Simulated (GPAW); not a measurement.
Here is a GPAW 26.7.0 calculation.

run.py

```python
from ase import Atoms
from ase.eos import EquationOfState
from ase.io import Trajectory
from ase.units import GPa
from gpaw import GPAW, PW

atoms = Atoms(['Ir', 'Al'],
              cell=[[2.99455485, 0.0, 0.0],
                    [0.0, 2.99455485, 0.0],
                    [0.0, 0.0, 2.99455485]],
              scaled_positions=[[0.5, 0.5, 0.5],
                                [0.0, 0.0, 0.0]],
              pbc=True)

traj = Trajectory('eos.traj', 'w')
volumes, energies = [], []
for x in [0.94, 0.96, 0.98, 1.0, 1.02, 1.04, 1.06]:
    a = atoms.copy()
    a.set_cell(atoms.cell * x**(1 / 3), scale_atoms=True)
    calc = GPAW(mode=PW(600),
                xc='LDA',
                kpts={'size': (9, 9, 9), 'gamma': True},
                occupations={'name': 'fermi-dirac', 'width': 0.05},
                nbands=19,
                convergence={'density': 1e-05, 'energy': 1e-05},
                maxiter=150,
                txt=f'eos-{x:.2f}.txt')
    a.calc = calc
    energies.append(a.get_potential_energy(force_consistent=True))
    volumes.append(a.get_volume())
    p = -a.get_stress()[:3].mean() / GPa
    calc.write(f'eos-{x:.2f}.gpw')
    traj.write(a)
    print(f'{x:.2f} {volumes[-1]:10.4f} A^3 {energies[-1]:14.6f} eV {p:9.3f} GPa', flush=True)

v0, e0, B = EquationOfState(volumes, energies, eos='birchmurnaghan').fit()
print(f'V0 = {v0:.4f} A^3, E0 = {e0:.6f} eV, B0 = {B / GPa:.2f} GPa')
```

Potentials or basis: the program's PAW data sets (release 1.2.1) made for this functional, pw.

The run is started by

```sh
$ OMP_NUM_THREADS=1 python run.py
```

Task: Estimate the pressure derivative of the bulk modulus.

Result: 4.6.

Task: What does it give for the bulk modulus?

Result: 258 GPa.

Energy against volume, from the lowest point:
```
volume (Å³/atom)  energy (meV/atom)
          12.621              15.72
          12.890               2.99
          13.158               0.00
          13.427               5.72
          13.695              19.19
          13.964              39.57
          14.232              66.10
```

The run has no spin-orbit coupling, so splittings on Ir are missing.

Timing: the LDA equation of state behind this (2 atoms in its input) took 67 s of wall time on one thread of Arm Neoverse V2. The host was shared with other jobs.
